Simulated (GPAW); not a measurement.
# TlBr: equation of state with PBE+D3(BJ)

The system is TlBr.

```xyz
2
Lattice="3.9800 0.0000 0.0000 0.0000 3.9800 0.0000 0.0000 0.0000 3.9800" Properties=species:S:1:pos:R:3 pbc="T T T"
Tl    0.0000    0.0000    0.0000
Br    1.9900    1.9900    1.9900
```

- Program: GPAW 26.7.0
- Task: equation of state
- Functional: PBE
- Dispersion: D3(BJ)
- Potentials or basis: GPAW PAW data sets (gpaw-data 1.2.1)
- Cutoff: 600 eV
- Basis: pw
- k mesh: 6 × 6 × 6
- Occupations: fermi-dirac, width 0.05 eV
- Spin: no spin polarisation

The equilibrium volume is 31.15 Å³/atom (rough: see the caveat) and the bulk modulus is 9.8 GPa (rough).

Energy against volume, from the lowest point:
```tsv
volume (Å³/atom)	energy (meV/atom)
29.631	14.11
30.262	9.49
30.892	7.16
31.522	6.67
32.153	7.07
32.783	5.68
33.414	0.00
```

Run time: 67 s on 1 thread of Intel(R) Xeon(R) CPU @ 2.60GHz (Ice Lake), with other jobs on the host, peak memory 0.3 GiB.

Caveat: the fit is doubtful: noisy points or a state that changes with volume. The run has no spin-orbit coupling, so splittings on Tl are missing.
